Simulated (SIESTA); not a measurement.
TaS2, 6 atoms in the cell. It takes space group P6_3/mmc (No. 194, hexagonal). Conventional cell: a = 3.339 Å, b = 3.339 Å, c = 12.551 Å, α = 90.00°, β = 90.00°, γ = 120.00°. Ta (site symmetry -6m2) is surrounded by 6 S at 2.47 Å. S (site symmetry 3m) is surrounded by 3 Ta at 2.47 Å. The cell is a database's computed one.

* Program: SIESTA 5.4.2
* Task: band structure
* Functional: PBEsol
* Potentials or basis: PseudoDojo 0.4 standard (PBEsol files)
* Basis: DZP (energy shift 0.002 Ry)
* Grid cutoff: 800 Ry
* Energy shift: 0.002 Ry
* k mesh: 9 × 9 × 3
* Occupations: fermi-dirac, width 0.05 eV
* Spin: no spin polarisation

Potentials or basis: PseudoDojo 0.4 standard (PBEsol files), DZP (energy shift 0.002 Ry).

Command:

```sh
$ siesta < TaS2.fdf > TaS2.out 2>&1
```

Hardware: 1 thread of Arm Neoverse V1, with other jobs on the host.

Question: How long does it take, and how much memory?

Answer: Wall time 110 s on 1 thread of Arm Neoverse V1, on a shared host, peak memory 0.5 GiB. Counts: scf iterations 12, k points 122, bands 90.
